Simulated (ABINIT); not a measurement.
# SiRu in ABINIT: the effect of functional

Crystal: SiRu.

```
CELL_PARAMETERS angstrom
2.91612 0.00000 0.00000
0.00000 2.91612 0.00000
0.00000 0.00000 2.91612
ATOMIC_POSITIONS crystal
Ru 0.00000 0.00000 0.00000
Si 0.50000 0.50000 0.50000
```

The cell comes from a database or a generator and needn't be the stable form of this composition.

Alike in all runs:

- Program: ABINIT 10.8.3 (patched build)
- Task: equation of state
- k mesh: 9 × 9 × 9
- Occupations: fermi-dirac, width 0.05 eV
- Spin: no spin polarisation

**Question.** One run gave: V0 of scaled cells 12.13 Å³/atom; B0 290 GPa. Which functional did it use?
A. LDA
B. PBEsol
C. r2SCAN

**Answer.** A.

```csv
functional,potentials or basis,cutoff,V0 of scaled cells (Å³/atom),B0 (GPa)
LDA,JTH PAW LDA v2.0,408 eV,12.13,290
PBEsol,JTH PAW PBE v2.0,408 eV,12.35,278
r2SCAN,JTH PAW PBE v2.0,490 eV,12.42,277
```

Caveats: pressures at fixed basis lie under the slope of the energies; the PAW data sets were made with another functional, which shifts forces and pressure a little (some runs).

Timing: 3 timed runs behind this (inputs of 2 atoms) took 57 s to 4.6 min of wall time each, on one thread of Arm Neoverse V2 or Intel Xeon Platinum 8259CL (Skylake/Cascade Lake). The hosts were shared with other jobs.
